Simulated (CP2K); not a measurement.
NiO2:

```
Ni O
1.0
     2.79878    0.00000    0.00000
    -1.39939    2.42382    0.00000
     0.00000    0.00000    4.61827
Ni O
1 2
Direct
  0.00000 0.00000 0.50000
  0.33333 0.66667 0.29396
  0.66667 0.33333 0.70604
```

The cell comes from a database or a generator and needn't be the stable form of this composition.

Program: CP2K 2026.2. Alike in all runs: task band structure; spin collinear, ferromagnetic start; cell as given; k mesh 11 × 11 × 6.

**Question.** Order these runs on this cell by their pressure, lowest first.
A. level LDA; potentials or basis GTH_POTENTIALS Ni GTH-PADE-q18, O GTH-PADE-q6; TZVP-MOLOPT-SR-GTH, TZVP-MOLOPT-PBE-GTH basis; smearing fermi-dirac 0.0259 eV; EPS_DEFAULT 1.0E-10; points a segment of the path (NPOINTS) 10; bands added on the path 2; CUTOFF of the grids 600 Ry
B. level PBEsol; potentials or basis GTH_POTENTIALS Ni GTH-PBE-q18; POTENTIAL_UZH O GTH-PBE-q6; TZVP-MOLOPT-SR-GTH, TZVP-MOLOPT-PBE-GTH basis; smearing fermi-dirac 0.0259 eV; EPS_DEFAULT 1.0E-9; points a segment of the path (NPOINTS) 10; bands added on the path 2; CUTOFF of the grids 600 Ry
C. level r2SCAN; potentials or basis POTENTIAL_UZH Ni GTH-SCAN-q18, O GTH-SCAN-q6; TZVP-MOLOPT-SR-GTH, TZVP-MOLOPT-SCAN-GTH basis; smearing fermi-dirac 0.1 eV; EPS_DEFAULT 1.0E-10; points a segment of the path (NPOINTS) 8; bands added on the path 4; CUTOFF of the grids 850 Ry

**Answer.** A (-10.5 GPa), C (-4.7 GPa), B (-3.0 GPa).

Caveats: the basis of atomic orbitals isn't converged, which shifts pressures, moduli and gaps; the potentials were made for another functional, which shifts forces and pressure (some runs).

Runs at the PBE level aren't shown here.

Wall time of the runs with 3 atoms in the input: LDA band structure, 3.1 min; PBEsol band structure, 7.6 min; r2SCAN band structure, 18 min. They ran on one thread of Intel Xeon Platinum 8259CL (Skylake/Cascade Lake). Launch command: `OMP_NUM_THREADS=1 cp2k.psmp -i nio2_bands.inp -o nio2_bands.out`. Each time covers all that its run computed. The hosts were shared with other jobs, which can slow a run.
